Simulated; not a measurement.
Crystal: CoPd.

```xyz
2
Lattice="1.3459 0.7771 4.2939 -1.3459 0.7771 4.2939 0.0000 -1.5541 4.2939" Properties=species:S:1:pos:R:3 pbc="T T T"
Pd    0.0000    0.0000    6.4409
Co    0.0000    0.0000    0.0000
```

The cell comes from a database or a generator and needn't be the stable form of this composition.

Alike in all runs: program unnamed; functional PBEsol; potentials or basis built-in PAW; cutoff 420 eV (not typed: the program's choice for these potentials); k mesh 11 × 11 × 11; occupations fermi-dirac, width 0.05 eV.

Starts and where they ended:

```tsv
start	free energy over the lowest (meV/atom)	net moment (μB)	site or absolute moments (μB)	gap
collinear spin, random start of up to 1.82 μB	0.0	2.19	Pd +0.30; Co +1.98	none (metal or under the smearing width)
collinear spin, ferromagnetic start of up to 2 μB	0.0	2.19	Pd +0.30; Co +1.98	none (metal or under the smearing width)
no spin polarisation	224.3	-	-	none (metal or under the smearing width)
collinear spin, ferromagnetic start of up to 3.5 μB	0.0	2.19	Pd +0.30; Co +1.98	none (metal or under the smearing width)
```

Allowing spin polarisation gains 224 meV/atom. A still lower state may exist.

Run times: 4 timed runs behind this (PBEsol single point; inputs of 2 atoms) needed 1.6 to 10 s of wall time each, on 2 threads of Intel Xeon Platinum 8488C (Sapphire Rapids). Launch command: `dft run input.yaml --threads 2 --pin off --max-ram 5632MiB --backend cpu --events-out ev --progress --plain --runs-dir out`. The hosts were shared with other jobs. The program was a development build.
